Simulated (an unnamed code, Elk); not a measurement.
**Core levels of TiO2**

```yaml
crystal:
  lattice:
    - [-1.89250, 1.89250, 4.75700]
    - [1.89250, -1.89250, 4.75700]
    - [1.89250, 1.89250, -4.75700]
  atoms:
    - { symbol: Ti, position: [0.00000, 0.00000, 0.00000] }
    - { symbol: Ti, position: [0.75000, 0.25000, 0.50000] }
    - { symbol: O, position: [0.20660, 0.20660, 0.00000] }
    - { symbol: O, position: [0.95660, 0.45660, 0.50000] }
    - { symbol: O, position: [0.54340, 0.04340, 0.50000] }
    - { symbol: O, position: [0.79340, 0.79340, 0.00000] }
```

Atom numbers follow the list: Ti1, Ti2, O3, O4, O5, O6.

The geometry is COD entry 9009086, unchecked; take it as a test cell.

Theory: DFT, PBE, all-electron APW+lo, Dirac cores, scalar-relativistic bands (Elk 11.2.3 with local patches).

Settings: a Γ-centred 10×10×10 k mesh, Fermi–Dirac smearing of 0.0816 eV, R·Kmax = 7.5 on the mean sphere radius, lmax = 10, no spin polarisation; the unnamed code's LAPW agrees with Elk's plain run of this crystal within 0.15 eV in the gap (where the two part, Elk's levels and gaps are left out).

Levels are Kohn–Sham eigenvalues in eV below the valence-band top. Cores are solved by the Dirac equation on point nuclei, without Breit or QED terms; the bands are scalar-relativistic. These are initial-state values: measured binding energies are usually larger (except deep s levels of the heaviest atoms), while splittings and shifts carry over better.

Ti1 (sphere radius 1.91 bohr, 19.20 e inside): 1s 4861.6, 2s 531.02, 2p1/2 442.13, 2p3/2 436.36
O3 (sphere radius 1.43 bohr, 6.66 e inside): 1s 503.95

Shifts from these values (positive: deeper below the valence-band top) under changes of the run:

```tsv
change	Ti1 1s (eV)	Ti1 2p3/2 (eV)	O3 1s (eV)
volume scaled by 0.96	-0.30	-0.27	-0.07
volume scaled by 0.99	-0.07	-0.07	-0.02
volume scaled by 1.02	+0.14	+0.13	+0.03
volume scaled by 1.06	+0.40	+0.37	+0.10
volume scaled by 0.94	-0.46	-0.42	-0.10
volume scaled by 0.98	-0.15	-0.13	-0.03
volume scaled by 1.01	+0.07	+0.07	+0.02
volume scaled by 1.04	+0.28	+0.25	+0.07
```

Wall times with 6 atoms in the input: unnamed code, 3.2 min on 2 threads of Arm Neoverse V2. Time covers all that its run computed. The hosts were shared, and the unnamed code was a development build.
